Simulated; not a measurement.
## Two inputs for ZnO with arsenic replacing O

This input was run with an electronic-structure code:

```yaml
crystal:
  lattice:
    - [6.498616, 0.0, 0.0]
    - [-3.249308, 5.6279665454, 0.0]
    - [0.0, 0.0, 10.411418]
  atoms:
    - { symbol: Zn, position: [0.1513595384, 0.3486404616, 0.2689671269] }
    - { symbol: Zn, position: [0.1629038817, 0.3370961183, 0.739398992] }
    - { symbol: Zn, position: [0.1513595384, 0.8027190768, 0.2689671269] }
    - { symbol: Zn, position: [0.1629038817, 0.8258077633, 0.739398992] }
    - { symbol: Zn, position: [0.6972809232, 0.3486404616, 0.2689671269] }
    - { symbol: Zn, position: [0.6741922367, 0.3370961183, 0.739398992] }
    - { symbol: Zn, position: [0.6666666667, 0.8333333333, 0.2422485914] }
    - { symbol: Zn, position: [0.6666666667, 0.8333333333, 0.7640364346] }
    - { symbol: Zn, position: [0.3333333333, 0.1666666667, -0.0483510127] }
    - { symbol: Zn, position: [0.3333333333, 0.1666666667, 0.4987615386] }
    - { symbol: Zn, position: [0.3255718811, 0.6627859406, -3.6887e-06] }
    - { symbol: Zn, position: [0.3466993463, 0.6733496731, 0.5053603325] }
    - { symbol: Zn, position: [0.8372140594, 0.1744281189, -3.6887e-06] }
    - { symbol: Zn, position: [0.8266503269, 0.1533006537, 0.5053603325] }
    - { symbol: Zn, position: [0.8372140594, 0.6627859406, -3.6887e-06] }
    - { symbol: Zn, position: [0.8266503269, 0.6733496731, 0.5053603325] }
    - { symbol: As, position: [0.3333333333, 0.1666666667, 0.1721422348], spin: 1.0 }
    - { symbol: O, position: [0.3333333333, 0.1666666667, 0.6909924363] }
    - { symbol: O, position: [0.3291243433, 0.6645621716, 0.1918375173] }
    - { symbol: O, position: [0.3445163137, 0.6722581568, 0.6916221872] }
    - { symbol: O, position: [0.8354378284, 0.1708756567, 0.1918375173] }
    - { symbol: O, position: [0.8277418432, 0.1554836863, 0.6916221872] }
    - { symbol: O, position: [0.8354378284, 0.6645621716, 0.1918375173] }
    - { symbol: O, position: [0.8277418432, 0.6722581568, 0.6916221872] }
    - { symbol: O, position: [0.1627203591, 0.3372796409, 0.4550686534] }
    - { symbol: O, position: [0.1595892869, 0.3404107131, 0.9271899894] }
    - { symbol: O, position: [0.1627203591, 0.8254407181, 0.4550686534] }
    - { symbol: O, position: [0.1595892869, 0.8191785738, 0.9271899894] }
    - { symbol: O, position: [0.6745592819, 0.3372796409, 0.4550686534] }
    - { symbol: O, position: [0.6808214262, 0.3404107131, 0.9271899894] }
    - { symbol: O, position: [0.6666666667, 0.8333333333, 0.4330752045] }
    - { symbol: O, position: [0.6666666667, 0.8333333333, 0.9523770501] }
  symmetry: { detect: false }
magnetization:
  spin_polarized: true
kpoints:
  mp_grid: { grid: [2, 2, 1] }
scf:
  occupations: { method: fermi_dirac, width: 0.01 }
hamiltonian:
  xc: pbe
  pseudopotentials: { kind: paw }
output:
  forces: true
  stress: true
  populations: true
  efg:
    quadrupole_moments_barn: { Zn: 0.122, As: 0.311, O: -0.02558 }
    contact_densities: true
```

```sh
dft run input.yaml --threads 4 --pin off --max-ram 8192MiB --backend cpu --events-out ev --progress --plain --runs-dir out
```

It converged. Of its output the block on the nuclei alone is shown, without the SCF iterations, energies, forces and stress (one atom of each set, the first 14 sets):

```
--- PAW observables at the nuclei: V_zz in 10²¹ V/m², potentials from the cell's mean, atoms counted from 1 ---
  atom   1  Zn V_zz =    +4.031040   η = 0.5944   by run symmetry: not_imposed   C_q = +11.8914 MHz
            electrostatic potential = -3944.961618 V   contact ρ = 166603.196756 e/Å³   contact ρ_s (e/Å³): all electrons +0.003903, valence +0.004999
  atom   2  Zn V_zz =    -1.701599   η = 0.6882   by run symmetry: not_imposed   C_q = -5.0196 MHz
            electrostatic potential = -3945.680096 V   contact ρ = 166591.843322 e/Å³   contact ρ_s (e/Å³): all electrons +0.002884, valence +0.002893
  atom   7  Zn V_zz =    +1.786258   η = 0.0000   by run symmetry: not_imposed   C_q = +5.2694 MHz
            electrostatic potential = -3945.446503 V   contact ρ = 166590.292256 e/Å³   contact ρ_s (e/Å³): all electrons -0.000631, valence -0.000619
  atom   8  Zn V_zz =    -1.323857   η = 0.0000   by run symmetry: not_imposed   C_q = -3.9053 MHz
            electrostatic potential = -3945.610686 V   contact ρ = 166591.581502 e/Å³   contact ρ_s (e/Å³): all electrons +0.003160, valence +0.003131
  atom   9  Zn V_zz =    +3.152377   η = 0.0000   by run symmetry: not_imposed   C_q = +9.2993 MHz
            electrostatic potential = -3945.359432 V   contact ρ = 166598.684255 e/Å³   contact ρ_s (e/Å³): all electrons -0.004537, valence -0.004190
  atom  10  Zn V_zz =    +1.849111   η = 0.0000   by run symmetry: not_imposed   C_q = +5.4548 MHz
            electrostatic potential = -3945.388868 V   contact ρ = 166591.096147 e/Å³   contact ρ_s (e/Å³): all electrons +0.003642, valence +0.003622
  atom  11  Zn V_zz =    +1.883084   η = 0.6763   by run symmetry: not_imposed   C_q = +5.5550 MHz
            electrostatic potential = -3945.628613 V   contact ρ = 166590.756584 e/Å³   contact ρ_s (e/Å³): all electrons +0.002186, valence +0.002191
  atom  12  Zn V_zz =    -1.540357   η = 0.4123   by run symmetry: not_imposed   C_q = -4.5440 MHz
            electrostatic potential = -3945.493227 V   contact ρ = 166592.199211 e/Å³   contact ρ_s (e/Å³): all electrons +0.002628, valence +0.002633
  atom  17  As V_zz =   -15.691316   η = 0.0000   by run symmetry: not_imposed   C_q = -117.9979 MHz
            electrostatic potential = -4516.860414 V   contact ρ = 235494.497158 e/Å³   contact ρ_s (e/Å³): all electrons +0.000030, valence -0.009693
  atom  18  O  V_zz =    -0.218902   η = 0.0000   by run symmetry: not_imposed   C_q = +0.1354 MHz
            electrostatic potential = -624.497521 V   contact ρ = 2157.039517 e/Å³   contact ρ_s (e/Å³): all electrons +0.002260, valence +0.002177
  atom  19  O  V_zz =    +2.007581   η = 0.2811   by run symmetry: not_imposed   C_q = -1.2417 MHz
            electrostatic potential = -624.310875 V   contact ρ = 2157.659422 e/Å³   contact ρ_s (e/Å³): all electrons +0.005138, valence +0.008436
  atom  20  O  V_zz =    -0.946127   η = 0.6905   by run symmetry: not_imposed   C_q = +0.5852 MHz
            electrostatic potential = -624.469993 V   contact ρ = 2156.486199 e/Å³   contact ρ_s (e/Å³): all electrons +0.001811, valence +0.001818
  atom  25  O  V_zz =    -1.798942   η = 0.1780   by run symmetry: not_imposed   C_q = +1.1127 MHz
            electrostatic potential = -624.313048 V   contact ρ = 2156.934895 e/Å³   contact ρ_s (e/Å³): all electrons +0.002157, valence +0.002514
  atom  26  O  V_zz =    -3.026956   η = 0.8718   by run symmetry: not_imposed   C_q = +1.8722 MHz
            electrostatic potential = -624.739652 V   contact ρ = 2156.842004 e/Å³   contact ρ_s (e/Å³): all electrons +0.001823, valence +0.002172
```

(1) Can these gradients be trusted, and how do they compare with a run on standard settings?

## Answers

(1) Not as converged values. Against the standard input the change is `crystal.symmetry`: not typed → {detect: false}; `kpoints.mp_grid.grid`: [3, 3, 2] → [2, 2, 1]. A site carries the number of its first atom; V_zz in 10²¹ V/m².

```tsv
site	atom	V_zz standard	η standard	V_zz here	η here
Zn1	1	4.21	0.63	4.03	0.59
Zn2	2	-1.74	0.62	-1.70	0.69
Zn7	7	1.68	0.00	1.79	0.00
Zn9	9	3.26	0.00	3.15	0.00
Zn10	10	1.68	0.00	1.85	0.00
Zn12	12	-1.57	0.47	-1.54	0.41
As	17	-16.66	0.00	-15.69	0.00
O19	19	1.87	0.57	2.01	0.28
O25	25	-1.69	0.21	-1.80	0.18
O26	26	-2.93	0.89	-3.03	0.87
O31	31	-0.20	0.00	-0.091	0.00
O32	32	-0.14	0.00	-0.034	0.00
```

The largest change of V_zz is on As, from -16.66 to -15.69. In per cent, |V_zz| changes by -4 to -3 on Zn, -6 on As, +3 on O (all sites that start above 2). Where |V_zz| stays above 0.1, η moves most on O19, from 0.57 to 0.28. The table leaves out 4 of the 16 sites, with |V_zz| up to 1.89; their tensors move by 0.07 at most along any direction. The statements above cover all sites. The absolute magnetisation of the cell goes from 0.7 to 0.0 μB. New warnings: seeded moment not kept. In the changed run the k-mesh is coarser than the standard one, so its values aren't converged ones.

On the reference run: The defect repeats with the cell of 32 atoms, so it feels its images: sites between two images don't show the values beside a lone defect, and zeros or small values of η there can come from the images' arrangement. O and Zn carry a gradient in the pure host already, so the values there aren't the defect's effect alone. The centre was started off its lattice site, so that it could distort. The defect cell has no gap above 0.1 eV on its mesh, so the values can hang on the smearing and the k-mesh. The cell keeps the host's lattice, and with the defect in it the PBE pressure is 11 GPa. The run lost most of its start moments on As; a state with other moments may lie lower.

Run times: of two timed runs behind this (inputs of 32 atoms), the shorter needed 20 s of wall time and the longer 4.3 min, on 4 threads of Arm Neoverse V1 or Intel Xeon Platinum 8581C (Emerald Rapids). The machines were shared, so the times are rough. The program was a development build.
